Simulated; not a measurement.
## SnO$_{2}$ under strain

Level of theory: DFT LDA, scalar-relativistic, plane waves, PAW. Run with 420 eV cutoff, 6×6×6 k-mesh, Gaussian smearing of 0.02 eV, no spin polarisation.

The relaxed crystal:

```xyz
12
Lattice="-3.1904 3.3392 3.3392 3.1904 -3.3392 3.3392 3.1904 3.3392 -3.3392" Properties=species:S:1:pos:R:3 pbc="T T T"
Sn    0.0000    5.0088    1.6692
Sn    3.1904   -1.6696    1.6700
Sn    1.5952    1.6696    1.6696
Sn   -1.5952    1.6696    1.6696
O     1.5955    1.6696   -0.3744
O     3.1904    2.9648    1.6700
O     4.7854    1.6696   -0.3744
O     3.1904    0.3744    1.6700
O     0.0000    2.9648    1.6692
O     0.0000    0.3744    1.6692
O    -1.5949    1.6696    3.7137
O     1.5949    1.6696    3.7137
```

Deformation: shear that moves c along a by the strain times its height over the a-b plane, the cell held and the atoms relaxed, all within the symmetry that the strain leaves. Energies are extrapolated to zero smearing. Gaps are Kohn–Sham gaps over the whole zone.

| strain (%) | ΔE (meV/atom) | a (Å) | b (Å) | c (Å) | gap (eV) |
| --- | --- | --- | --- | --- | --- |
| -2.0 | 1.6 | 5.699 | 5.699 | 5.729 | 1.13 |
| -1.0 | 0.4 | 5.699 | 5.699 | 5.714 | 1.14 |
| +0.0 | 0.0 | 5.699 | 5.699 | 5.699 | 1.16 |
| +1.0 | 0.4 | 5.699 | 5.699 | 5.685 | 1.18 |
| +2.0 | 1.6 | 5.699 | 5.699 | 5.671 | 1.19 |

Task: What stiffness (1/V) d²E/dε² at zero strain does a cubic fit over all points give?

Result: A cubic fit gives (1/V) d²E/dε² = 110 GPa at zero strain (the shear constant for this plane and direction).

Task: How fast does the gap move with strain on either side?

Result: 16 meV per percent on the compressed side and 16 meV per percent on the stretched side.

Run times: 10 of the runs behind this (inputs of 12 atoms) took 15 to 49 s of wall time each (median 32 s), on 2 threads of Arm Neoverse V1 or Intel Xeon 6975P-C (Granite Rapids). For example: LDA single point, 15 s; LDA relaxation (4 runs), 44 to 49 s each. Launch command: `dft run input.yaml --threads 2 --pin off --max-ram 5120MiB --backend cpu --events-out ev --progress --plain --runs-dir out`. Each time covers all that its run computed. The hosts were shared with other jobs. The program was a development build.
